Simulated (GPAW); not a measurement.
**RuN in GPAW: convergence with plane-wave cutoff (eV)**

The system is RuN.

```
Ru N
1.0
     0.00000    2.28214    2.28214
     2.28214    0.00000    2.28214
     2.28214    2.28214    0.00000
Ru N
1 1
Direct
  0.00000 0.00000 0.00000
  0.25000 0.25000 0.25000
```

The cell comes from a database or a generator and needn't be the stable form of this composition.

| Property | Result |
| --- | --- |
| Program | GPAW 26.7.0 |
| Task | convergence study |
| Functional | LDA |
| Potentials or basis | the program's PAW data sets (release 1.2.1) made for this functional |
| Cutoff | 300 eV |
| Basis | pw |
| k mesh | 10 × 10 × 10 |
| Occupations | fermi-dirac, width 0.05 eV |
| Spin | no spin polarisation |

These are the settings of the first run; the series varies plane-wave cutoff (eV), with any setting tied to it.

Hardware: 1 thread of Arm Neoverse V1 (shared host).

Problem. The values tried are 300, 350, 400, 500, 600, 700, 800, 1000, 1200, loosest first. From which on does the pressure stay within 0.1 GPa of the tightest run that finished?

Solution. From 1000 on.

```tsv
plane-wave cutoff (eV)	energy less the tightest run, at zero smearing (meV/atom)	pressure (GPa)	SCF cycles	CPU time (s)	peak memory (GiB)
300	2830.36	-86.01	10	8.6	0.13
350	1735.39	-71.79	10	9	0.13
400	1022.20	-57.19	10	10	0.13
500	322.34	-35.41	10	17	0.14
600	94.20	-25.14	10	15	0.15
700	24.09	-20.88	10	16	0.16
800	5.90	-19.39	10	32	0.18
1000	0.70	-18.84	10	33	0.19
1200	0.00	-18.83	10	47	0.21
```

Against the tightest run, the energy stays within 1 meV/atom from 1000 on. The tightest run that finished is the yardstick and may itself not be fully converged.

Caveat, for the tightest run too: so large a pressure means that the cell lies far from this level's equilibrium, or that cutoff or potentials fall short.
